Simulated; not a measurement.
**Relativity in ThH2**

```
Th H
1.0
    -2.05000    2.05000    2.51500
     2.05000   -2.05000    2.51500
     2.05000    2.05000   -2.51500
Th H
1 2
Direct
  0.00000 0.00000 0.00000
  0.75000 0.25000 0.50000
  0.25000 0.75000 0.50000
```

Atom numbers follow the list: Th1, H2, H3.

The conventional cell has a = 4.100 Å, b = 4.100 Å, c = 5.030 Å, α = 90.00°, β = 90.00°, γ = 90.00°. Th (atom 1) has 8 H at 2.40 Å as nearest neighbours. H (atom 2) is surrounded by 4 Th at 2.40 Å and 2 H at 2.51 to 2.52 Å.

The cell comes from COD entry 2310939, which wasn't checked; take it as a given geometry.

One fixed cell is solved with PBE by full-potential LAPW under different relativistic treatments. Pressure is positive in compression.

The runs use a Γ-centred 9×9×9 k mesh, Fermi–Dirac smearing of 0.02 eV, basis error target 1 meV/atom, no spin polarisation.

```tsv
setting	P (GPa)	lowest level at Γ above −25 eV, from the valence-band top or, without a gap, the Fermi level (eV)
scalar-relativistic	-3.27	-17.51
non-relativistic	3.81	-13.36
with spin–orbit coupling	?	?
```

Task: What belongs in the row "with spin–orbit coupling", column "lowest level at Γ above −25 eV, from the valence-band top or, without a gap, the Fermi level (eV)"?

Result: -23.37.

Task: What belongs in the row "with spin–orbit coupling", column "P (GPa)"?

Result: -3.53.

Timing: 3 timed runs behind this (inputs of 3 atoms) took 14 s to 1.8 min of wall time each, on one thread of Arm Neoverse V2 (where recorded). Launch command of the longest: `dft run input.yaml --threads 1 --pin off --max-ram 4096MiB --backend cpu --events-out ev --progress --plain --runs-dir out`. Some hosts were shared, so the times are rough. The program was a development build.
